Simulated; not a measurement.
# HgS (Cinnabar): further runs on the relaxed cell

An exercise on one series of results from a longer session: the logs are not shown, and one member is left open.

Program: an electronic-structure code. Level of theory: DFT PBE+D3(BJ), scalar-relativistic, plane waves, PAW. These are calculated values, not measurements.

1 further run of the same task is left out (set aside as unsound or not needed).

### Starting point

It takes space group P3_221 (No. 154, trigonal). Conventional cell: a = 4.162 Å, b = 4.162 Å, c = 9.505 Å, α = 90.00°, β = 90.00°, γ = 120.00°. Hg (site symmetry 2) is surrounded by 2 S at 2.40 Å. Around S (site symmetry 2) lie 2 Hg at 2.40 Å.

As a file:

```cif
data_structure
_symmetry_space_group_name_H-M 'P 1'
_symmetry_Int_Tables_number 1
_cell_length_a 4.1623
_cell_length_b 4.1623
_cell_length_c 9.5048
_cell_angle_alpha 90.000
_cell_angle_beta 90.000
_cell_angle_gamma 120.000
_cell_volume 142.61
loop_
_atom_site_label
_atom_site_type_symbol
_atom_site_fract_x
_atom_site_fract_y
_atom_site_fract_z
_atom_site_occupancy
Hg1 Hg 0.71362 0.00000 0.66667 1
Hg2 Hg 0.00000 0.71362 0.33333 1
Hg3 Hg 0.28638 0.28638 0.00000 1
S1 S 0.49860 0.00000 0.16667 1
S2 S 0.00000 0.49860 0.83333 1
S3 S 0.50140 0.50140 0.50000 1
```

This cell was relaxed beforehand with the same method: volume 23.77 Å³/atom, gap on the mesh 1.26 eV.

The first run:

The input, input.yaml:

```yaml
crystal:
  lattice:
    - [4.162283539, 0.0, 0.0]
    - [-2.0811417695, 3.6046432825, 0.0]
    - [0.0, 0.0, 9.5048359081]
  atoms:
    - { symbol: Hg, position: [0.7136168734, 0.0, 0.6666666667] }
    - { symbol: Hg, position: [0.0, 0.7136168734, 0.3333333333] }
    - { symbol: Hg, position: [0.2863831266, 0.2863831266, 0.0] }
    - { symbol: S, position: [0.4986027286, 0.0, 0.1666666667] }
    - { symbol: S, position: [0.0, 0.4986027286, 0.8333333333] }
    - { symbol: S, position: [0.5013972714, 0.5013972714, 0.5] }
basis:
  ecutwfc: 420
kpoints:
  mp_grid: { grid: [9, 9, 4] }
hamiltonian:
  xc: pbesol
scf:
  occupations: { method: gaussian, width: 0.02 }
output:
  forces: true
  stress: true
  eigenvalues: true
relax:
  adjacent_minimum: "off"
  f_tol: 0.005
  max_steps: 50
  cell: { stress_tol: 0.05 }
```

Started as:

```console
dft run input.yaml --threads 4 --pin off --max-ram 10240MiB --backend cpu --events-out ev --progress --plain --runs-dir out
```

Steps of the session up to this table: Relaxing with PBEsol; The cell under PBE; Relaxing with LDA; Relaxing with r2SCAN.

One of the session's tables, all rows but one given; the rest of the session is left out.

It belongs to the step «Relaxed cells side by side». 

```
functional  a (Å)  b (Å)  c (Å)  volume (Å³/atom)  gap on the mesh (eV)
PBE+D3(BJ)  4.162  4.162  9.505             23.77                  1.26
    PBEsol      ?      ?      ?                 ?                     ?
       PBE  4.456  4.456  9.762             27.98                  1.82
       LDA  4.037  4.037  9.282             21.83                  0.98
    r2SCAN  4.268  4.268  9.634             25.33                  1.92
```

Estimate the missing values for PBEsol.

**Answer.** a (Å): 4.138; b (Å): 4.138; c (Å): 9.409; volume (Å³/atom): 23.25; gap on the mesh (eV): 1.23. In the column «a (Å)» it lies between LDA (4.037) and PBE+D3(BJ) (4.162).

Wall-clock times with 6 atoms in the input, where recorded: PBEsol cell relaxation, 70 s; LDA cell relaxation, 95 s; PBE cell relaxation, 1.9 min; r2SCAN cell relaxation, 2.9 min. They ran on 4 threads of AMD EPYC (Zen 3). This isn't a like-for-like benchmark. The hosts were shared, and the program was a development build.
